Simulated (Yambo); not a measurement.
# AlP (F-43m) in Yambo: convergence with bands in self energy

Aim: find how far bands in self energy must go before the results for AlP settle, at LDA. This setting moves, with any that are tied to it; all else stays.

All numbers are computed with Yambo 5.3.0; they aren't measurements. Logs are shortened: lines on timing, memory, paths and dates and some standing lists are left out, and cuts for length are marked.

## 1. Starting point

The structure is cubic, space group F-43m (No. 216). Conventional cell: a = 5.451 Å, b = 5.451 Å, c = 5.451 Å, α = 90.00°, β = 90.00°, γ = 90.00°. Around P (site symmetry -43m) lie 4 Al at 2.36 Å. Al (site symmetry -43m) is surrounded by 4 P at 2.36 Å.

## 2. With bands in self energy 24

Input file g0w03.in:

```
gw0
dyson
el_el_corr
rim_cut
HF_and_locXC
ppa
em1d
RandQpts= 1000000
RandGvec= 50 RL
EXXRLvcs= 48 Ry
VXCRLvcs= 48 Ry
Chimod= "HARTREE"
% BndsRnXp
 1 | 154 |
%
NGsBlkXp= 8 Ry
% LongDrXp
 1 | 1 | 1 |
%
PPAPntXp= 27.21138 eV
% GbndRnge
 1 | 24 |
%
GTermKind= "none"
DysSolver= "n"
ExtendOut
% QPkrange
 1 | 1 | 4 | 5 |
 13 | 13 | 4 | 5 |
%
```

Input file scf.in:

```
&CONTROL
  calculation = 'scf'
  prefix = 'pwscf'
  outdir = './tmp'
  pseudo_dir = './pseudo'
/
&SYSTEM
  ibrav = 0
  nat = 2
  ntyp = 2
  ecutwfc = 48
  nbnd = 9
  occupations = 'smearing'
  smearing = 'fd'
  degauss = 0.00367493
  force_symmorphic = .true.
/
&ELECTRONS
  conv_thr = 4d-10
  electron_maxstep = 120
  mixing_beta = 0.5
/
ATOMIC_SPECIES
P     30.9738 P.upf
Al    26.9815 Al.upf
CELL_PARAMETERS bohr
   0.0000000000    5.1504485527    5.1504485527
   5.1504485527    0.0000000000    5.1504485527
   5.1504485527    5.1504485527    0.0000000000
ATOMIC_POSITIONS bohr
P      7.7256728290    7.7256728290    7.7256728290
Al     0.0000000000    0.0000000000    0.0000000000
K_POINTS automatic
8 8 8 0 0 0
```

Input file nscf.in:

```
&CONTROL
  calculation = 'nscf'
  prefix = 'pwscf'
  outdir = './tmp'
  pseudo_dir = './pseudo'
/
&SYSTEM
  ibrav = 0
  nat = 2
  ntyp = 2
  ecutwfc = 48
  nbnd = 154
  occupations = 'fixed'
  force_symmorphic = .true.
/
&ELECTRONS
  conv_thr = 1d-08
  diago_full_acc = .true.
  diago_thr_init = 1d-06
/
ATOMIC_SPECIES
P     30.9738 P.upf
Al    26.9815 Al.upf
CELL_PARAMETERS bohr
   0.0000000000    5.1504485527    5.1504485527
   5.1504485527    0.0000000000    5.1504485527
   5.1504485527    5.1504485527    0.0000000000
ATOMIC_POSITIONS bohr
P      7.7256728290    7.7256728290    7.7256728290
Al     0.0000000000    0.0000000000    0.0000000000
K_POINTS automatic
6 6 6 0 0 0
```

Potentials or basis: PseudoDojo 0.4.1 SR LDA standard.

The run is started by

```bash
OMP_NUM_THREADS=1 pw.x -in scf.in > scf.out
OMP_NUM_THREADS=1 pw.x -in nscf.in > nscf.out
cd tmp/pwscf.save; p2y; mv SAVE ../..; cd ../..
OMP_NUM_THREADS=1 yambo
mkdir -p g0w03; ln -s $PWD/g0w00/ndb.pp* g0w03/
mkdir -p g0w03; ln -s $PWD/g0w00/ndb.RIM g0w03/
OMP_NUM_THREADS=1 yambo -F g0w03.in -J g0w03 -C g0w03_out
```

The run converged. Its results:

* Band gap on the k mesh, mean-field level: 1.44 eV, indirect (least direct gap 3.13 eV)
* Quasiparticle gap: 2.25 eV
* Least direct quasiparticle gap: 4.06 eV
* Quasiparticle gap at Γ: 4.06 eV
* Band gap of the same states before the correction: 1.44 eV

## 3. With bands in self energy 44

Input file g0w04.in:

```
gw0
dyson
el_el_corr
rim_cut
HF_and_locXC
ppa
em1d
RandQpts= 1000000
RandGvec= 50 RL
EXXRLvcs= 48 Ry
VXCRLvcs= 48 Ry
Chimod= "HARTREE"
% BndsRnXp
 1 | 154 |
%
NGsBlkXp= 8 Ry
% LongDrXp
 1 | 1 | 1 |
%
PPAPntXp= 27.21138 eV
% GbndRnge
 1 | 44 |
%
GTermKind= "none"
DysSolver= "n"
ExtendOut
% QPkrange
 1 | 1 | 4 | 5 |
 13 | 13 | 4 | 5 |
%
```

scf.in is that of step 2.

nscf.in is that of step 2.

Potentials or basis: PseudoDojo 0.4.1 SR LDA standard.

The run is started by

```bash
OMP_NUM_THREADS=1 pw.x -in scf.in > scf.out
OMP_NUM_THREADS=1 pw.x -in nscf.in > nscf.out
cd tmp/pwscf.save; p2y; mv SAVE ../..; cd ../..
OMP_NUM_THREADS=1 yambo
mkdir -p g0w04; ln -s $PWD/g0w00/ndb.pp* g0w04/
mkdir -p g0w04; ln -s $PWD/g0w00/ndb.RIM g0w04/
OMP_NUM_THREADS=1 yambo -F g0w04.in -J g0w04 -C g0w04_out
```

It converged, with:

| Quantity | Value |
| --- | --- |
| Band gap on the k mesh, mean-field level | 1.44 eV, indirect (least direct gap 3.13 eV) |
| Quasiparticle gap | 2.33 eV |
| Least direct quasiparticle gap | 4.08 eV |
| Quasiparticle gap at Γ | 4.08 eV |
| Band gap of the same states before the correction | 1.44 eV |

## 4. With bands in self energy 84

Input file g0w05.in:

```
gw0
dyson
el_el_corr
rim_cut
HF_and_locXC
ppa
em1d
RandQpts= 1000000
RandGvec= 50 RL
EXXRLvcs= 48 Ry
VXCRLvcs= 48 Ry
Chimod= "HARTREE"
% BndsRnXp
 1 | 154 |
%
NGsBlkXp= 8 Ry
% LongDrXp
 1 | 1 | 1 |
%
PPAPntXp= 27.21138 eV
% GbndRnge
 1 | 84 |
%
GTermKind= "none"
DysSolver= "n"
ExtendOut
% QPkrange
 1 | 1 | 4 | 5 |
 13 | 13 | 4 | 5 |
%
```

scf.in is that of step 3.

nscf.in is that of step 3.

The run is started by

```bash
OMP_NUM_THREADS=1 pw.x -in scf.in > scf.out
OMP_NUM_THREADS=1 pw.x -in nscf.in > nscf.out
cd tmp/pwscf.save; p2y; mv SAVE ../..; cd ../..
OMP_NUM_THREADS=1 yambo
mkdir -p g0w05; ln -s $PWD/g0w00/ndb.pp* g0w05/
mkdir -p g0w05; ln -s $PWD/g0w00/ndb.RIM g0w05/
OMP_NUM_THREADS=1 yambo -F g0w05.in -J g0w05 -C g0w05_out
```

Results (log left out):

| Quantity | Value |
| --- | --- |
| Band gap on the k mesh, mean-field level | 1.44 eV, indirect (least direct gap 3.13 eV) |
| Quasiparticle gap | 2.40 eV |
| Least direct quasiparticle gap | 4.11 eV |
| Quasiparticle gap at Γ | 4.11 eV |
| Band gap of the same states before the correction | 1.44 eV |

## 5. With bands in self energy 154

Input file g0w01.in:

```
gw0
dyson
el_el_corr
rim_cut
HF_and_locXC
ppa
em1d
RandQpts= 1000000
RandGvec= 50 RL
EXXRLvcs= 48 Ry
VXCRLvcs= 48 Ry
Chimod= "HARTREE"
% BndsRnXp
 1 | 154 |
%
NGsBlkXp= 8 Ry
% LongDrXp
 1 | 1 | 1 |
%
PPAPntXp= 27.21138 eV
% GbndRnge
 1 | 154 |
%
GTermKind= "none"
DysSolver= "n"
ExtendOut
% QPkrange
 1 | 1 | 4 | 5 |
 13 | 13 | 4 | 5 |
%
```

scf.in is that of step 4.

nscf.in is that of step 4.

Potentials or basis: PseudoDojo 0.4.1 SR LDA standard.

The run is started by

```bash
OMP_NUM_THREADS=1 pw.x -in scf.in > scf.out
OMP_NUM_THREADS=1 pw.x -in nscf.in > nscf.out
cd tmp/pwscf.save; p2y; mv SAVE ../..; cd ../..
OMP_NUM_THREADS=1 yambo
mkdir -p g0w01; ln -s $PWD/g0w00/ndb.pp* g0w01/
mkdir -p g0w01; ln -s $PWD/g0w00/ndb.RIM g0w01/
OMP_NUM_THREADS=1 yambo -F g0w01.in -J g0w01 -C g0w01_out
```

Yambo's report:

```text
[... sections 02.01 to 02.04 as in the set-up run ...]

  [02.05] Energies & Occupations
  ==============================

  [X] === General ===
  [X] Electronic Temperature                        :  0.000000  0.000000 [eV K]
  [X] Bosonic    Temperature                        :  0.000000  0.000000 [eV K]
  [X] Finite Temperature mode                       : no
  [X] El. density                                   :  0.19757E+24 [cm-3]
  [X] Fermi Level                                   :  4.885257 [eV]

  [X] === Gaps and Widths ===
  [X] Conduction Band Min                           :  1.444978 [eV]
  [X] Valence Band Max                              :  0.000000 [eV]
  [X] Filled Bands                                  :   4
  [X] Empty Bands                                   :    5  154
  [X] Direct Gap                                    :  3.131369 [eV]
  [X] Direct Gap localized at k                     :  1
  [X] Indirect Gap                                  :  1.444978 [eV]
  [X] Indirect Gap between kpts                     :   1  13
  [X] Last valence band width                       :  2.714808 [eV]
  [X] 1st conduction band width                     :  2.796271 [eV]

 [03] Transferred momenta grid and indexing
 ==========================================

 IBZ Q-points                                      :  16
 BZ  Q-points                                      :  216

 K/Q-points units:
 rlu = crystal or reduced units; cc = cartesian coordinates; iku = interal k-units

 Q [ 1]         [rlu]:  0.000000  0.000000  0.000000
 Q [ 2]         [rlu]:  0.73490E-19  0.73490E-19  0.16667
 Q [ 3]         [rlu]:  0.14698E-18  0.14698E-18  0.33333
 Q [ 4]         [rlu]: -0.12730E-16 -0.12730E-16 -0.50000
 Q [ 5]         [rlu]:  0.26707E-17  0.16667      0.16667
 Q [ 6]         [rlu]: -0.49303E-17  0.16667      0.33333
 Q [ 7]         [rlu]: -0.32612E-16  0.16667      0.50000
 Q [ 8]         [rlu]: -0.12730E-16  0.16667     -0.33333
 Q [ 9]         [rlu]: -0.14698E-18  0.16667     -0.16667
 Q [10]         [rlu]:  0.53413E-17  0.33333      0.33333
 Q [11]         [rlu]:  0.25754E-17  0.33333      0.50000
 Q [12]         [rlu]: -0.10302E-16  0.33333     -0.33333
 Q [13]         [rlu]: -0.80120E-17 -0.50000     -0.50000
 Q [14]         [rlu]:  0.166667  0.333333  0.500000
 Q [15]         [rlu]:  0.166667  0.333333 -0.333333
 Q [16]         [rlu]:  0.166667 -0.500000 -0.333333

 [04] Coloumb potential Random Integration (RIM)
 ===============================================

 Summary of Coulomb integrals for non-metallic bands |Q|[au] RIM/Bare

 Q [1] 0.100000E-4 0.995998 * Q [2] 0.176082 1.064955
 Q [5] 0.203322 1.063898 * Q [9] 0.287540 1.026684
 Q [6] 0.337171 1.019411 * Q [3] 0.352163 1.016875
 Q [10] 0.406643 1.013693 * Q [8] 0.443129 1.011233
 Q [14] 0.454641 1.010526 * Q [7] 0.498034 1.008771
 Q [11] 0.528245 1.008024 * Q [4] 0.528245 1.007943
 Q [12] 0.575080 1.006889 * Q [15] 0.601433 1.006278
 Q [13] 0.609965 1.006111 * Q [16] 0.642959 1.005434

 [05] Dipoles
 ============

  [05.01] Setup: observables and procedures
  =========================================
[... 47 lines left out ...]
  Total number of QP states                        :   4
  Exchange RL vectors                              :  1591
  Exchange summation bands                         :   4
  RIM RL components                                :   51
  RIM random points                                :  1000000

 [xc] E_xc :  -2.484198 [Ha]
      E_xc :  -4.968396 [Ry]

  Local XC kind (lXC) : Slater exchange(X)+Perdew & Wang(C)
  Non-Local XC kind (nlXC) : Hartree-Fock

  Corrections @ K [1] :  [eV]
 <4|nlXC|4> = -13.95762 -0.17542E-16 <4|lXC|4> = -11.80855  0.000000
 <5|nlXC|5> = -5.812183 -0.50669E-17 <5|lXC|5> = -10.18422  0.000000

  Corrections @ K [13] :  [eV]
 <4|nlXC|4> = -13.94034  0.11211E-16 <4|lXC|4> = -10.92754 -0.18882E-15
 <5|nlXC|5> = -4.710740  0.48088E-18 <5|lXC|5> = -8.494047 -0.17702E-16

 [08] Dyson equation: Newton solver
 ==================================

  [08.01] G0W0 (W PPA)
  ====================

  [  GW  ] Bands range     :    1  154
  [GW/PPA] G damping       :  0.100000 [eV]

  QP @ state[ 1 ] K range:  1  1
  QP @ state[ 1 ] b range:   4   5
  QP @ state[ 2 ] K range:  13  13
  QP @ state[ 2 ] b range:   4   5
[... 51 lines left out ...]
   :: Time ordering fails/rest    :  0.500443
   :: Mean rel dev of PP cond     :  0.218974
   Current Q-pt index             :  14
   :: PP condition fails/total    :  0.220896
   :: Time ordering fails/rest    :  0.500650
   :: Mean rel dev of PP cond     :  0.220897
   Current Q-pt index             :  15
   :: PP condition fails/total    :  0.221003
   :: Time ordering fails/rest    :  0.499966
   :: Mean rel dev of PP cond     :  0.221005
   Current Q-pt index             :  16
   :: PP condition fails/total    :  0.217913
   :: Time ordering fails/rest    :  0.500443
   :: Mean rel dev of PP cond     :  0.217915

  [08.02] QP properties and I/O
  =============================

  Legend (energies in eV)
  - B  : Band       - Eo  : bare energy
  - E  : QP energy  - Z   : Renormalization factor
  - So : Sc(Eo)     - S   : Sc(E)
  - dSp: Sc derivative precision

  - lXC: Local XC (Slater exchange(X)+Perdew & Wang(C))
  -nlXC: non-Local XC (Hartree-Fock)

  QP [eV] @ K [1] (iku):  0.000000  0.000000  0.000000
   B=4 Eo=  0.00 E= -0.87 E-Eo= -0.87 Re(Z)=0.77 Im(Z)=-0.163819E-2 nlXC= -13.9576 lXC= -11.8086 So=  1.02081
   B=5 Eo=  3.13 E=  3.25 E-Eo=  0.12 Re(Z)=0.78 Im(Z)=-0.158300E-2 nlXC= -5.81218 lXC= -10.1842 So= -4.21567

  QP [eV] @ K [13] (iku): -0.500000  0.000000  0.000000
   B=4 Eo= -2.13 E= -3.06 E-Eo= -0.94 Re(Z)=0.76 Im(Z)=-0.183696E-2 nlXC= -13.9403 lXC= -10.9275 So=  1.78225
   B=5 Eo=  1.44 E=  1.55 E-Eo=  0.11 Re(Z)=0.80 Im(Z)=-0.154769E-2 nlXC= -4.71074 lXC= -8.49405 So= -3.64886

  [WR./g0w01//ndb.QP]-------------------------------------------------------------
   Lattice constants                                :  5.150449  5.150449  5.150449
   Coulomb cutoff potential                         : none
   Electronic Temperature                           :  0.000000 [K]
   Bosonic    Temperature                           :  0.000000 [K]
   Green`s function   energies                      : Slater exchange(X)+Perdew & Wang(C)
   wavefunctions                                    : Slater exchange(X)+Perdew & Wang(C)
   PPA    diel. fun.  energies                      : Slater exchange(X)+Perdew & Wang(C)
   wavefunctions                                    : Slater exchange(X)+Perdew & Wang(C)
   QP tot states                                    :   4
   GW solver                                        : Newton
   GW approximation                                 : PPA
   PPA imaginary Energy                             :  27.21138 ev
   RIM G`s                                          :   51
   RIM random pts                                   :  1000000
   dS/dw steps                                      :  2
   dS/dw step                                       :  0.100000 ev
   X G`s                                            :  137 used
   X G`s                                            :  137 disk
   X bands                                          :    1  154
   X poles                                          :  100.0000 o/o
   X e/h E range                                    : -1.000000 -1.000000 ev
   X Hxc Kernel                                     : HARTREE
   X BZ energy Double Grid                          : no
   X Optical Averaged directions                    : none
   Sc/G bands                                       :    1  154
   Sc/G damping                                     :  0.100000 ev
   Sc bands terminator                              : no
   Sx RL components                                 :  1591

   QP @ state[ 1 ] K range                          :  1  1
   QP @ state[ 1 ] b range                          :   4   5
   QP @ state[ 2 ] K range                          :  13  13
   QP @ state[ 2 ] b range                          :   4   5
   GF energies kind                                 : Slater exchange(X)+Perdew & Wang(C)
   GF WF`s kind                                     : Slater exchange(X)+Perdew & Wang(C)
   Xs energies kind                                 : Slater exchange(X)+Perdew & Wang(C)
   Xs WF`s kind                                     : Slater exchange(X)+Perdew & Wang(C)
```

What came out:

```
Band gap on the k mesh, mean-field level          : 1.44 eV, indirect (least direct gap 3.13 eV)
Quasiparticle gap                                 : 2.42 eV
Least direct quasiparticle gap                    : 4.12 eV
Quasiparticle gap at Γ                            : 4.12 eV
Band gap of the same states before the correction : 1.44 eV
```

## 6. Summary

| bands in self energy | quasiparticle gap at the points computed (eV) |
| --- | --- |
| 24 | 2.255 |
| 44 | 2.329 |
| 84 | 2.396 |
| 154 | 2.422 |

Against the tightest run, the quasiparticle gap at the points computed stays within 0.05 eV from 84 on. The tightest run that finished is the yardstick and may itself not be fully converged.

Caveats: this version prints the column dSc/dw multiplied by 27.2.

Timing: 4 timed runs behind this (inputs of 2 atoms) needed 33 s to 2.9 min of wall time each, on one thread of AMD EPYC 7R43 (Zen 3). The hosts were shared, so the times are rough. The ground-state runs before Yambo's aren't counted.
